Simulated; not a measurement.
MnAlGe:

```
Ge Mn Al
1.0
     3.91400    0.00000    0.00000
     0.00000    3.91400    0.00000
     0.00000    0.00000    5.93300
Ge Mn Al
2 2 2
Direct
  0.00000 0.50000 0.72000
  0.50000 0.00000 0.28000
  0.50000 0.50000 0.00000
  0.00000 0.00000 0.00000
  0.00000 0.50000 0.27300
  0.50000 0.00000 0.72700
```

```yaml
Program: an electronic-structure code
Task: relaxation of cell and atoms
Functional: PBEsol
Potentials_or_basis: JTH PAW
Cutoff: "1290 eV (not typed: the program's choice for these potentials)"
k_mesh: 7 × 7 × 5
Occupations: fermi-dirac, width 0.05 eV
Spin: collinear spin, ferromagnetic start
Starting_moments: "[0.0, 0.0, 4.0, 4.0, 0.0, 0.0] μB"
```

At the start: volume 15.15 Å³/atom.

Task: How do energy, volume and symmetry change on relaxing?

Result: It ends after 6 steps and the volume is 14.42 Å³/atom (-4.8 %); space group P4/nmm (No. 129, to 0.05 Å); moment 3.45 μB per cell.

The path:
```tsv
step	energy change (eV)	largest force (eV/Å)	volume (Å³)
1	0.0000	0.7802	90.89
2	-0.1453	0.5234	85.64
3	-0.1747	0.0944	86.44
4	-0.1763	0.0067	86.46
5	-0.1763	0.0007	86.50
6	-0.1756	0.0008	86.50
```

Final structure:
```
CELL_PARAMETERS angstrom
3.85443 0.00000 0.00000
0.00000 3.85443 0.00000
0.00000 0.00000 5.82221
ATOMIC_POSITIONS crystal
Ge 0.00000 0.50000 0.72624
Ge 0.50000 0.00000 0.27376
Mn 0.50000 0.50000 0.00000
Mn 0.00000 0.00000 0.00000
Al 0.00000 0.50000 0.29298
Al 0.50000 0.00000 0.70702
```

Caveat: the plane-wave basis is chosen anew once the cell has moved, so the energies of steps on either side of that aren't comparable.

Run time: the PBEsol cell relaxation behind this (6 atoms in its input) took 2.1 min of wall time on 2 threads of AMD EPYC 9R45 (Zen 5), with a peak memory of 1.3 GiB. Launch command: `dft run input.yaml --threads 2 --pin off --max-ram 5632MiB --backend cpu --events-out ev --progress --plain --runs-dir out`. The host was shared, and the program was a development build.
